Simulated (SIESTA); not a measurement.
Runs of SIESTA 5.4.2 on CaHCl. It takes space group P4/nmm (No. 129, tetragonal). Conventional cell: a = 3.851 Å, b = 3.851 Å, c = 6.861 Å, α = 90.00°, β = 90.00°, γ = 90.00°. Ca (site symmetry 4mm) is surrounded by 4 H at 2.17 Å. Around Cl (site symmetry 4mm) lie 4 H at 2.84 Å and 5 Ca at 2.93 to 3.09 Å. H (site symmetry -4m2) has 4 Ca at 2.17 Å as nearest neighbours. 

```csv
task,level,potentials or basis,k mesh,gap on the mesh (eV),pressure (GPa),V0 of scaled cells (Å³/atom),B0 (GPa),largest force (eV/Å)
equation of state,LDA,"PseudoDojo 0.4 standard (LDA files), DZP (energy shift 0.003 Ry; two zetas on semicore shells; d shell added on Ca)",5 × 5 × 3,-,-,(c),48,-
band structure,PBEsol,"PseudoDojo 0.4 standard (PBEsol files), DZP (energy shift 0.003 Ry; two zetas on semicore shells; d shell added on Ca)",7 × 7 × 4,(b),1.5,-,-,1.14
equation of state,PBEsol,"PseudoDojo 0.4 standard (PBEsol files), DZP (energy shift 0.003 Ry; two zetas on semicore shells; d shell added on Ca)",5 × 5 × 3,-,-,17.54,(a),-
band structure,LDA,"PseudoDojo 0.4 standard (LDA files), DZP (energy shift 0.003 Ry; two zetas on semicore shells; d shell added on Ca)",7 × 7 × 4,4.12,-0.7,-,-,1.08
```

Alike in all rows: no spin polarisation; cell as given; smearing fermi-dirac 0.05 eV; grid cutoff 800 Ry; energy shift 0.003 Ry.

Task: Fill in the values left out.

Result: (a) 42; (b) 4.23; (c) 16.69.

Caveats: the basis of atomic orbitals isn't converged, which shifts pressures, moduli and gaps; the cell was scaled at fixed shape and fractional positions, which overstates the stiffness of a crystal with free parameters, most of all of layers and chains (some runs); forces of over 1 eV/Å show positions far from the minimum, so gaps and moduli don't describe the material at rest (some runs).

A k mesh can miss the band edges.

Not every run made on this cell is shown here.

Wall times with 6 atoms in the input: LDA band structure, 1.8 min; PBEsol band structure, 1.8 min; LDA equation of state, 12 min; PBEsol equation of state, 12 min. They ran on one thread of Arm Neoverse V1. This isn't a like-for-like benchmark. The hosts were shared with other jobs.
